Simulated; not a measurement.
# SnS (F-43m): further runs

The runs below take SnS through single point, equation of state, with PBE0.

All numbers are computed with an electronic-structure code; they aren't measurements. Logs are shortened: lines on timing, memory, paths and dates and some standing lists are left out, and cuts for length are marked.

### Step 1. The crystal as given

It takes space group F-43m (No. 216, cubic). The conventional cell has a = 6.530 Å, b = 6.530 Å, c = 6.530 Å, α = 90.00°, β = 90.00°, γ = 90.00°. Sn (site symmetry -43m) has 4 S at 2.83 Å as nearest neighbours. S (site symmetry -43m) is surrounded by 4 Sn at 2.83 Å.

Measurements of this composition are mostly on another form, of space group No. 62.

### Step 2. Single point, PBE0, 32.72 Å³/atom (volume scaled by 0.94)

input.yaml reads:

```yaml
crystal:
  lattice:
    - [0.0, 3.1984877462, 3.1984877462]
    - [3.1984877462, 0.0, 3.1984877462]
    - [3.1984877462, 3.1984877462, 0.0]
  atoms:
    - { symbol: Sn, position: [0.0, 0.0, 0.0] }
    - { symbol: S, position: [0.25, 0.25, 0.25] }
hamiltonian:
  xc: pbe0
  pseudopotentials: { kind: paw }
kpoints:
  mp_grid: { grid: [4, 4, 4] }
scf:
  occupations: { method: fermi_dirac, width: 0.05 }
output:
  forces: true
  stress: true
  eigenvalues: true
```

Potentials or basis: built-in PAW.

On the command line:

```bash
$ dft run input.yaml --threads 2 --pin off --max-ram 5632MiB --backend cpu --events-out ev --progress --plain --runs-dir out
```

The log of the run:

```text
Warning: output.stress: scf.convergence.dr2_threshold = 1e-7 eV (the SCF's general default) is looser than the 2e-10 eV advised for a printed stress (1e-10 eV for each atom of the cell: 2). What an SCF threshold leaves in a stress goes as its square root, and in the free energy as the threshold itself, and one threshold admits the most on a small cell: of the crystals measured, under no hybrid functional and no lock of the moments, on runs that ended without the residual-converged pass, on stresses that held no estimate of that error, the worst erred by over 100 MPa in a component at 1e-7 eV an atom and by under 5 at 1e-10. Set scf.convergence.dr2_threshold to 2e-10 eV or tighter. The threshold is an SCF's pass mark: one that does not reach it within its budget of iterations ends unconverged, or closes short of it on a stop that the run arms, and scf.convergence.dr2_threshold's page says what that costs each kind of run
Warning: output.stress: scf.exx.energy_threshold = 1e-6 eV is looser than the 2e-8 eV advised for a stress under a hybrid functional (1e-8 eV for each atom of the cell: 2). Every SCF of the exchange loop can meet its threshold on dr2 while the loop round them stops early: no threshold on dr2 bounds what that leaves in the stress. Set scf.exx.energy_threshold to 2e-8 eV or tighter. The threshold is the loop's pass mark: a loop that does not reach it within its budget of cycles ends unconverged, and scf.exx.energy_threshold's page has the law
Warning: RAYON_NUM_THREADS=2 ignored (pool sized by the plan → 2); use --threads N
Engine: dft, aarch64-unknown-linux-gnu
Pseudopotentials: kind: paw
Pseudopotential: Sn, paw, valence charge 14, recommended cutoff 420 eV (normal), Sn.paw
Pseudopotential: S, paw, valence charge 6, recommended cutoff 420 eV (normal), S.paw
Functional definition: PBE0
  parameter a = 0.25
  parameter kappa = 0.804
  parameter beta = 0.06672455060314922
  exchange = (1 - a)*pbe_x(kappa = kappa, mu = beta*pi^2/3) + a*exact_x
  correlation = pbe_c(beta = beta)
Crystal: 2 atoms, lattice volume = 65.443 Å³
Basis set: ecut = 420 eV, 1243 PW (Γ), exchange–correlation on 64×64×64 points (8 copies of the dense FFT grid, shifted against one another)
Bands: 14, of which v1, the nominal top of the filled ones, is band 10 counted from 1 (9 counted from 0)
Symmetry: 24 space group operations
Space group: F-43m (ITA 216), of the structure as read, at distance tolerance 4.0e-5 Å
k-points: 8 of 64 (time reversal used)
Non-local potential: Sn, projectors of the file, l = 0: 2, l = 1: 2, l = 2: 2, l = 3: 2
Non-local potential: S, projectors of the file, l = 0: 2, l = 1: 2, l = 2: 2
PAW form: soft (Blöchl's): semilocal exchange-correlation on the pseudo side does not see the compensation charge
PAW frozen core: Sn, regenerated for the run's functional, and the local potential with it (the file was generated under x = pbe(κ = 0.804, μ = 0.2195149727645171), c = pbe(β = 0.06672455060314922))
PAW frozen core: S, regenerated for the run's functional, and the local potential with it (the file was generated under x = pbe(κ = 0.804, μ = 0.2195149727645171), c = pbe(β = 0.06672455060314922))
PAW one-centre angular grid: Sn, 590 points (default); XC on 64 Gauss nodes
PAW one-centre angular grid: S, 110 points (default); XC on 64 Gauss nodes
Initial density: superposition of atomic densities (neutral atoms: chi_scale 0, normalization atom), corrected by the library's trained network
Initial wavefunctions: pseudopotential atomic-orbital guess
Functional: x = pbe(κ = 0.804, μ = 0.2195149727645171), c = pbe(β = 0.06672455060314922), warm-up for x = 0.75 pbe(κ = 0.804, μ = 0.2195149727645171) + 0.25 exact, c = pbe(β = 0.06672455060314922)
SCF iter   1: F=—  HF=-6926.619033 eV  |F-HF|=—  |Δ(HF+E_count)|=         —  Δρ=8.91e-4  dr2=4.69e-4  ethr=1.77e-3  ⟨swp⟩=10.5  Hψ=513  notcnv=0
preconditioner: auto → none  [insulator: Δε(μ)=0.552 eV  Ē_g=9.073 eV  σ=0.050 eV  W_gap=0.62  n_scr=14 (ndim 8)  ℏωp=14.5 eV  f_vac=0.079  D(μ)=1.23/eV (n_scr^D=8)]
SCF iter   2: F=—  HF=-6926.620346 eV  |F-HF|=—  |Δ(HF+E_count)|=   1.31e-3  Δρ=4.41e-4  dr2=1.55e-4  ethr=2.35e-6  ⟨swp⟩=4.6  Hψ=391  notcnv=0  defer=2
SCF iter   3: F=—  HF=-6926.620674 eV  |F-HF|=—  |Δ(HF+E_count)|=   3.28e-4  Δρ=2.51e-4  dr2=4.89e-5  ethr=7.77e-7  ⟨swp⟩=3.4  Hψ=243  notcnv=0  defer=2
iter 4 solved again at ethr=1.80e-8 eV; its pass at ethr=2.44e-7 eV (dr2=3.59e-6 eV) is discarded
SCF iter   4: F=—  HF=-6926.620771 eV  |F-HF|=—  |Δ(HF+E_count)|=   9.77e-5  Δρ=5.21e-5  dr2=3.92e-6  ethr=1.80e-8  ⟨swp⟩=3.5  Hψ=444  notcnv=0  defer=1
SCF iter   5: F=—  HF=-6926.620773 eV  |F-HF|=—  |Δ(HF+E_count)|=   1.85e-6  Δρ=2.16e-5  dr2=3.43e-7  ethr=1.80e-8  ⟨swp⟩=3.2  Hψ=231  notcnv=0  defer=1
SCF iter   6: F=—  HF=-6926.620774 eV  |F-HF|=—  |Δ(HF+E_count)|=   3.55e-7  Δρ=9.35e-6  dr2=5.06e-8  ethr=1.72e-9  ⟨swp⟩=4.2  Hψ=267  notcnv=0  defer=1
SCF iter   7: F=—  HF=-6926.620774 eV  |F-HF|=—  |Δ(HF+E_count)|=   8.62e-9  Δρ=4.39e-6  dr2=1.18e-8  ethr=2.53e-10  ⟨swp⟩=3.2  Hψ=229  notcnv=0
SCF iter   8: F=-6926.620774 eV  HF=-6926.620774 eV  |F-HF|=4.06e-10  |Δ(HF+E_count)|=   2.98e-9  Δρ=1.21e-6  dr2=4.49e-10  ethr=5.90e-11  ⟨swp⟩=3.9  Hψ=240  notcnv=0
SCF 1 converged in 8 iterations: F = -6926.620774 eV  dr2 = 4.49e-10
Initial density: handed on by an earlier stage of this run
Initial wavefunctions: those handed on with the density
Functional: x = 0.75 pbe(κ = 0.804, μ = 0.2195149727645171) + 0.25 exact, c = pbe(β = 0.06672455060314922)
Frozen-core exchange: fock
iter 1 solved again at ethr=1.33e-4 eV; its pass at ethr=1.00e-1 eV (dr2=2.66e-2 eV) is discarded
SCF iter   1: F=—  HF=-6930.420494 eV  |F-HF|=—  |Δ(HF+E_count)|=         —  Δρ=4.91e-3  dr2=3.95e-2  ethr=1.33e-4  ⟨swp⟩=4.4  Hψ=606  notcnv=0
preconditioner: auto → none  [insulator: Δε(μ)=0.363 eV  Ē_g=11.043 eV  σ=0.050 eV  W_gap=0.95  n_scr=14 (ndim 8)  ℏωp=14.5 eV  f_vac=0.093  D(μ)=0.13/eV (n_scr^D=0)]
SCF iter   2: F=—  HF=-6930.412048 eV  |F-HF|=—  |Δ(HF+E_count)|=   8.45e-3  Δρ=2.07e-3  dr2=8.33e-3  ethr=1.33e-4  ⟨swp⟩=3.0  Hψ=259  notcnv=0
SCF iter   3: F=—  HF=-6930.411112 eV  |F-HF|=—  |Δ(HF+E_count)|=   9.36e-4  Δρ=7.87e-4  dr2=7.45e-3  ethr=1.47e-5  ⟨swp⟩=3.0  Hψ=218  notcnv=0
SCF iter   4: F=—  HF=-6930.411033 eV  |F-HF|=—  |Δ(HF+E_count)|=   7.90e-5  Δρ=2.67e-4  dr2=5.03e-5  ethr=2.24e-6  ⟨swp⟩=2.9  Hψ=207  notcnv=0
SCF iter   5: F=—  HF=-6930.411027 eV  |F-HF|=—  |Δ(HF+E_count)|=   6.41e-6  Δρ=4.43e-5  dr2=2.29e-6  ethr=2.52e-7  ⟨swp⟩=3.5  Hψ=262  notcnv=0
SCF iter   6: F=—  HF=-6930.411028 eV  |F-HF|=—  |Δ(HF+E_count)|=   1.01e-6  Δρ=1.74e-5  dr2=2.49e-7  ethr=1.15e-8  ⟨swp⟩=3.9  Hψ=295  notcnv=0
SCF iter   7: F=-6930.411028 eV  HF=-6930.411028 eV  |F-HF|=9.41e-8  |Δ(HF+E_count)|=   4.15e-8  Δρ=1.11e-5  dr2=8.76e-8  ethr=1.25e-9  ⟨swp⟩=3.4  Hψ=252  notcnv=0  defer=1
SCF 2 converged in 7 iterations: F = -6930.411028 eV  dr2 = 8.76e-8
hybrid outer 1: dexx = +2.316e-2 eV, tail = 3.02e-2 eV
Frozen-core exchange: fock
SCF iter   1: F=—  HF=-6930.439683 eV  |F-HF|=—  |Δ(HF+E_count)|=         —  Δρ=9.80e-4  dr2=1.75e-3  ethr=7.54e-4  ⟨swp⟩=2.0  Hψ=224  notcnv=0
preconditioner: auto → none  [insulator: Δε(μ)=0.854 eV  Ē_g=11.049 eV  σ=0.050 eV  W_gap=1.00  n_scr=14 (ndim 8)  ℏωp=14.5 eV  f_vac=0.103  D(μ)=0.00/eV (n_scr^D=0)]
SCF iter   2: F=-6930.439264 eV  HF=-6930.439267 eV  |F-HF|=3.08e-6  |Δ(HF+E_count)|=   4.16e-4  Δρ=1.62e-4  dr2=1.91e-4  ethr=7.23e-6  ⟨swp⟩=3.0  Hψ=216  notcnv=0
SCF 3 stopped early in 2 iterations: F = -6930.439264 eV  dr2 = 1.91e-4
hybrid outer 2: dexx = +7.223e-4 eV, tail = 3.86e-4 eV, Δε = 3.78e-1 eV (about 7.89e-2 eV left of the loop's levels)
Frozen-core exchange: fock
SCF iter   1: F=—  HF=-6930.440075 eV  |F-HF|=—  |Δ(HF+E_count)|=         —  Δρ=1.75e-4  dr2=5.09e-5  ethr=9.66e-6  ⟨swp⟩=3.9  Hψ=244  notcnv=0
preconditioner: auto → none  [insulator: Δε(μ)=0.920 eV  Ē_g=11.041 eV  σ=0.050 eV  W_gap=1.00  n_scr=14 (ndim 8)  ℏωp=14.5 eV  f_vac=0.108  D(μ)=0.00/eV (n_scr^D=0)]
SCF iter   2: F=—  HF=-6930.440071 eV  |F-HF|=—  |Δ(HF+E_count)|=   3.59e-6  Δρ=3.07e-5  dr2=1.51e-5  ethr=1.65e-7  ⟨swp⟩=4.0  Hψ=294  notcnv=0
SCF iter   3: F=—  HF=-6930.440157 eV  |F-HF|=—  |Δ(HF+E_count)|=   8.62e-5  Δρ=5.71e-5  dr2=5.11e-6  ethr=5.86e-9  ⟨swp⟩=4.5  Hψ=325  notcnv=0
SCF iter   4: F=—  HF=-6930.440156 eV  |F-HF|=—  |Δ(HF+E_count)|=   1.27e-6  Δρ=1.21e-5  dr2=1.01e-6  ethr=5.86e-9  ⟨swp⟩=3.8  Hψ=245  notcnv=0
SCF iter   5: F=—  HF=-6930.440159 eV  |F-HF|=—  |Δ(HF+E_count)|=   3.32e-6  Δρ=1.82e-5  dr2=5.03e-7  ethr=5.10e-10  ⟨swp⟩=4.5  Hψ=326  notcnv=0
SCF iter   6: F=—  HF=-6930.440159 eV  |F-HF|=—  |Δ(HF+E_count)|=   1.31e-7  Δρ=3.01e-6  dr2=8.69e-8  ethr=5.10e-10  ⟨swp⟩=3.6  Hψ=236  notcnv=0
Mixer restart at iter 6: flushing history
SCF iter   7: F=—  HF=-6930.440159 eV  |F-HF|=—  |Δ(HF+E_count)|=   2.52e-7  Δρ=5.99e-6  dr2=5.28e-8  ethr=4.94e-11  ⟨swp⟩=4.4  Hψ=316  notcnv=0  defer=2
SCF iter   8: F=—  HF=-6930.440159 eV  |F-HF|=—  |Δ(HF+E_count)|=   5.20e-9  Δρ=3.94e-6  dr2=1.92e-8  ethr=4.94e-11  ⟨swp⟩=4.9  Hψ=287  notcnv=0  defer=1
SCF iter   9: F=-6930.440159 eV  HF=-6930.440159 eV  |F-HF|=1.70e-10  |Δ(HF+E_count)|=   3.75e-9  Δρ=1.10e-6  dr2=5.92e-10  ethr=4.94e-11  ⟨swp⟩=3.2  Hψ=229  notcnv=0  defer=2
SCF 4 converged in 9 iterations: F = -6930.440159 eV  dr2 = 5.92e-10
  Residual-converged pass: ⟨swp⟩=3.0  Hψ=241  notcnv=0  max |occ|·‖R‖ = 2.2e-6 eV (tolerance 2.4e-6 eV)  dr2=5.75e-10  dr2_onsite=5.87e-11  max |Δocc| = 4.2e-15
hybrid outer 3: dexx = +4.999e-5 eV, tail = 5.68e-8 eV, Δε = 2.73e-2 eV (about 3.96e-4 eV left of the loop's levels)
hybrid SCF converged: 3 outer / 18 inner (+8 warm-up), last move |dexx| = 5.00e-5 eV, tail = 5.68e-8 eV
Stability not checked: this state was not tested for a lower state beside it, because the functional holds exact exchange (a hybrid, or Hartree-Fock), whose exchange loop this test does not read (fock_operator; see scf.lower_state_search)
Free energy (F): -6930.440159 eV
Frozen-core exchange: fock
Harris-Foulkes:  -6930.440159 eV  (|F-HF|=1.70e-10)
Internal energy: -6930.440146 eV  (E = F + TS)
E sigma→0 (E₀):  -6930.440153 eV
Entropy (-TS):   -0.000013 eV (-0.007 meV/atom)
Fermi energy:    5.560220 eV
--- Per-component energies (eV) ---
  E_band       = -203.592672
  E_kinetic    = 290.201240
  E_local      = -1390.327358  (includes V_loc(G=0)·N_el)
  E_nonlocal   = -5.445623
  E_hartree    = 739.961450
  E_xc         = -367.844238
  E_vxc        = -141.784835  (∫ρ·V_xc dr)
  E_exx        = -55.369222  (= α·E_x^exact, valence–valence)
  E_paw        = -4792.982099  (= ΣΔE_a)
  E_vpaw       = -325.421908  (= ΣTr[D̂ρ^β])
  E_aug_tail   = 0.000001  (compensation charges beyond the density's cutoff)
  E_ewald      = -1348.819131
  E_core_change = 0.184835  (= ΣΔE_core)
  E_smearing   = -0.000013  (= −TS)
  E_closure    = -0.000001  (closes the sum)
  Σ components = -6930.440159   (vs F -6930.440159, Δ=-1.82e-12)
--- Forces (eV/Å), atoms counted from 1 ---
  atom   1  Sn    -0.00000000     0.00000000     0.00000000
  atom   2  S      0.00000000    -0.00000000     0.00000000
  max |Σ_I F_I| component: 2.59e-16 eV/Å
--- Stress (GPa, compression-positive) ---
        1.764328       0.000000      -0.000000
        0.000000       1.764328       0.000000
       -0.000000       0.000000       1.764328
  P = ⅓ Tr σ = 1.7643 GPa (17.643 kbar)
--- Band table (eV; the first three rows and the last of 8) ---
  k-point 0: bands = ["-19.0360", "-19.0360", "-19.0360", "-19.0103", "-19.0103", "-10.0513", "-0.3432", "1.9258", "1.9258", "1.9258", "7.9448", "7.9448", "7.9448", "11.7075"]
  k-point 1: bands = ["-19.0384", "-19.0329", "-19.0329", "-19.0101", "-19.0101", "-9.7439", "-2.0214", "1.6141", "1.6141", "2.7132", "8.1559", "8.4600", "8.4600", "13.1238"]
  k-point 2: bands = ["-19.0410", "-19.0305", "-19.0305", "-19.0093", "-19.0093", "-9.3695", "-3.2089", "1.3552", "1.3552", "2.6755", "8.7066", "8.7066", "9.5952", "13.1124"]
  k-point 7: bands = ["-19.0448", "-19.0284", "-19.0231", "-19.0125", "-19.0085", "-9.1150", "-3.4382", "0.1719", "0.3037", "5.0811", "8.1985", "8.2421", "10.6849", "11.7522"]
```

It took 11 s on 2 threads of Arm Neoverse V2, shared host; peak memory 0.72 GiB.

What came out:

| Property | Result |
| --- | --- |
| Free energy | -6930.4402 eV |
| Pressure | 1.8 GPa |
| Band gap on the k mesh | 0.92 eV, indirect (least direct gap 1.68 eV) |

Caveat: the k mesh is coarse (spacing up to 0.43 Å⁻¹), so the values aren't converged, least of all with exact exchange; spin-orbit coupling is left out, which moves the levels of the heavy elements; the PAW data sets come from PBE, with cores solved anew for the run's functional, which leaves a small shift of forces and pressure; the thresholds are loose for stress.

### Step 3. Single point, PBE0, 33.42 Å³/atom (volume scaled by 0.96)

input.yaml, as its differences from that of step 2:

```diff
@@ -2,5 +2,5 @@
   lattice:
-    - [0.0, 3.1984877462, 3.1984877462]
-    - [3.1984877462, 0.0, 3.1984877462]
-    - [3.1984877462, 3.1984877462, 0.0]
+    - [0.0, 3.2210130499, 3.2210130499]
+    - [3.2210130499, 0.0, 3.2210130499]
+    - [3.2210130499, 3.2210130499, 0.0]
   atoms:
```

Potentials or basis: built-in PAW.

On the command line:

```bash
$ dft run input.yaml --threads 2 --pin off --max-ram 5632MiB --backend cpu --events-out ev --progress --plain --runs-dir out
```

It took 11 s on 2 threads of Arm Neoverse V2, shared host; peak memory 0.74 GiB.

It converged, with:

```
Free energy            : -6930.4515 eV
Pressure               : 0.9 GPa
Band gap on the k mesh : 1.02 eV, indirect (least direct gap 1.74 eV)
```

Caveat: the k mesh is coarse (spacing up to 0.42 Å⁻¹), so the values aren't converged, least of all with exact exchange; spin-orbit coupling is left out, which moves the levels of the heavy elements; the PAW data sets come from PBE, with cores solved anew for the run's functional, which leaves a small shift of forces and pressure; the thresholds are loose for stress.

### Step 4. Single point, PBE0, 34.11 Å³/atom (volume scaled by 0.98)

input.yaml, as its differences from that of step 3:

```diff
@@ -2,5 +2,5 @@
   lattice:
-    - [0.0, 3.2210130499, 3.2210130499]
-    - [3.2210130499, 0.0, 3.2210130499]
-    - [3.2210130499, 3.2210130499, 0.0]
+    - [0.0, 3.243227635, 3.243227635]
+    - [3.243227635, 0.0, 3.243227635]
+    - [3.243227635, 3.243227635, 0.0]
   atoms:
```

On the command line:

```bash
$ dft run input.yaml --threads 2 --pin off --max-ram 5632MiB --backend cpu --events-out ev --progress --plain --runs-dir out
```

Run time: 10 s. Hardware: 2 threads of Arm Neoverse V2, shared host; peak memory 0.75 GiB.

It converged, with:

* Free energy: -6930.4553 eV
* Pressure: 0.0 GPa
* Band gap on the k mesh: 1.10 eV, indirect (least direct gap 1.79 eV)

Caveat: spin-orbit coupling is left out, which moves the levels of the heavy elements; the PAW data sets come from PBE, with cores solved anew for the run's functional, which leaves a small shift of forces and pressure; the thresholds are loose for stress.

### Step 5. Single point, PBE0, 34.81 Å³/atom

input.yaml, as its differences from that of step 4:

```diff
@@ -2,5 +2,5 @@
   lattice:
-    - [0.0, 3.243227635, 3.243227635]
-    - [3.243227635, 0.0, 3.243227635]
-    - [3.243227635, 3.243227635, 0.0]
+    - [0.0, 3.265142, 3.265142]
+    - [3.265142, 0.0, 3.265142]
+    - [3.265142, 3.265142, 0.0]
   atoms:
```

On the command line:

```bash
$ dft run input.yaml --threads 2 --pin off --max-ram 5632MiB --backend cpu --events-out ev --progress --plain --runs-dir out
```

Wall time 10 s (2 threads of Arm Neoverse V2, shared host); peak memory 0.75 GiB.

Results (log left out):

- Free energy: -6930.4522 eV
- Pressure: -0.7 GPa
- Band gap on the k mesh: 1.18 eV, indirect (least direct gap 1.84 eV)

Caveat: spin-orbit coupling is left out, which moves the levels of the heavy elements; the PAW data sets come from PBE, with cores solved anew for the run's functional, which leaves a small shift of forces and pressure; the thresholds are loose for stress.

### Step 6. Single point, PBE0, 35.51 Å³/atom (volume scaled by 1.02)

input.yaml, as its differences from that of step 5:

```diff
@@ -2,5 +2,5 @@
   lattice:
-    - [0.0, 3.265142, 3.265142]
-    - [3.265142, 0.0, 3.265142]
-    - [3.265142, 3.265142, 0.0]
+    - [0.0, 3.2867660871, 3.2867660871]
+    - [3.2867660871, 0.0, 3.2867660871]
+    - [3.2867660871, 3.2867660871, 0.0]
   atoms:
```

Potentials or basis: built-in PAW.

On the command line:

```bash
$ dft run input.yaml --threads 2 --pin off --max-ram 5632MiB --backend cpu --events-out ev --progress --plain --runs-dir out
```

Run time: 12 s. Hardware: 2 threads of Arm Neoverse V2, shared host; peak memory 0.77 GiB.

The run converged. Its results:

```
Free energy            : -6930.4429 eV
Pressure               : -1.4 GPa
Band gap on the k mesh : 1.26 eV, indirect (least direct gap 1.89 eV)
```

Caveat: spin-orbit coupling is left out, which moves the levels of the heavy elements; the PAW data sets come from PBE, with cores solved anew for the run's functional, which leaves a small shift of forces and pressure; the thresholds are loose for stress.

### Step 7. Single point, PBE0, 36.20 Å³/atom (volume scaled by 1.04)

input.yaml, as its differences from that of step 6:

```diff
@@ -2,5 +2,5 @@
   lattice:
-    - [0.0, 3.2867660871, 3.2867660871]
-    - [3.2867660871, 0.0, 3.2867660871]
-    - [3.2867660871, 3.2867660871, 0.0]
+    - [0.0, 3.3081093221, 3.3081093221]
+    - [3.3081093221, 0.0, 3.3081093221]
+    - [3.3081093221, 3.3081093221, 0.0]
   atoms:
```

On the command line:

```bash
$ dft run input.yaml --threads 2 --pin off --max-ram 5632MiB --backend cpu --events-out ev --progress --plain --runs-dir out
```

Wall time 10 s (2 threads of Arm Neoverse V2, shared host); peak memory 0.77 GiB.

Results (log left out):

```yaml
Free_energy: -6930.4280 eV
Pressure: -2.0 GPa
Band_gap_on_the_k_mesh: 1.33 eV, indirect (least direct gap 1.93 eV)
```

Caveat: spin-orbit coupling is left out, which moves the levels of the heavy elements; the PAW data sets come from PBE, with cores solved anew for the run's functional, which leaves a small shift of forces and pressure; the thresholds are loose for stress.

### Step 8. Single point, PBE0, 36.90 Å³/atom (volume scaled by 1.06)

input.yaml, as its differences from that of step 7:

```diff
@@ -2,5 +2,5 @@
   lattice:
-    - [0.0, 3.3081093221, 3.3081093221]
-    - [3.3081093221, 0.0, 3.3081093221]
-    - [3.3081093221, 3.3081093221, 0.0]
+    - [0.0, 3.3291806502, 3.3291806502]
+    - [3.3291806502, 0.0, 3.3291806502]
+    - [3.3291806502, 3.3291806502, 0.0]
   atoms:
@@ -19 +19,5 @@
   eigenvalues: true
+  write_density: true
+  write_potential: true
+  elf: true
+  volumetric_format: npy
```

On the command line:

```bash
$ dft run input.yaml --threads 2 --pin off --max-ram 5632MiB --backend cpu --events-out ev --progress --plain --runs-dir out
```

It took 11 s on 2 threads of Arm Neoverse V2, shared host; peak memory 0.78 GiB.

The run converged. Its results:

* Free energy: -6930.4081 eV
* Pressure: -2.6 GPa
* Band gap on the k mesh: 1.40 eV, indirect (least direct gap 1.97 eV)

Caveat: spin-orbit coupling is left out, which moves the levels of the heavy elements; the PAW data sets come from PBE, with cores solved anew for the run's functional, which leaves a small shift of forces and pressure; the thresholds are loose for stress.

### Step 9. Equation of state, PBE0

Potentials or basis: built-in PAW.

This step only gathers the single runs of the series.

What came out:

* Equilibrium volume: 34.14 Å³/atom
* Bulk modulus: 38 GPa
* Pressure derivative of the bulk modulus: 3.9

Energy against volume, from the lowest point:
```csv
volume (Å³/atom),energy (meV/atom)
32.722,7.55
33.418,1.88
34.114,0.00
34.810,1.53
35.506,6.18
36.203,13.61
36.899,23.58
```

Caveat: the k mesh is coarse (spacing up to 0.42 Å⁻¹), so the values aren't converged, least of all with exact exchange; the PAW data sets were made with another functional, which shifts forces and pressure a little.
